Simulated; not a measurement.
# InTe: a sweep of one setting

```
In Te
1.0
     3.61000    0.00000    0.00000
     0.00000    3.61000    0.00000
     0.00000    0.00000    3.61000
In Te
1 1
Direct
  0.00000 0.00000 0.00000
  0.50000 0.50000 0.50000
```

Atoms are numbered in the order listed.

The cell comes from COD entry 1537671, which wasn't checked; take it as a given geometry.

Spin–orbit coupling is left out, though it moves levels of the heavy atoms by tenths of an eV or more.

Computed with DFT, PBE, all-electron LAPW, scalar-relativistic.

The runs use a Γ-centred 10×10×10 k mesh, Fermi–Dirac smearing of 0.05 eV, basis error target 1 meV/atom, no spin polarisation. One setting is then changed at a time.

```tsv
filling	energy at zero smearing less the base's (meV/atom)	P (GPa)	cutoff chosen (eV)
Fermi–Dirac 0.05 eV (base)	0.0	14.01	191
tetrahedron	-4.5	–	191
Gaussian 0.2 eV	0.0	13.96	191
Fermi–Dirac 0.01 eV	-0.3	14.15	191
Fermi–Dirac 0.15 eV	-2.0	13.95	191
Fermi–Dirac 0.28 eV	-7.6	14.09	191
```

Cost: 6 timed runs behind this (inputs of 2 atoms) took 15 to 24 s of wall time each (median 16 s), on one thread of Arm Neoverse V1 (where recorded). Some hosts were shared with other jobs. The program was a development build.
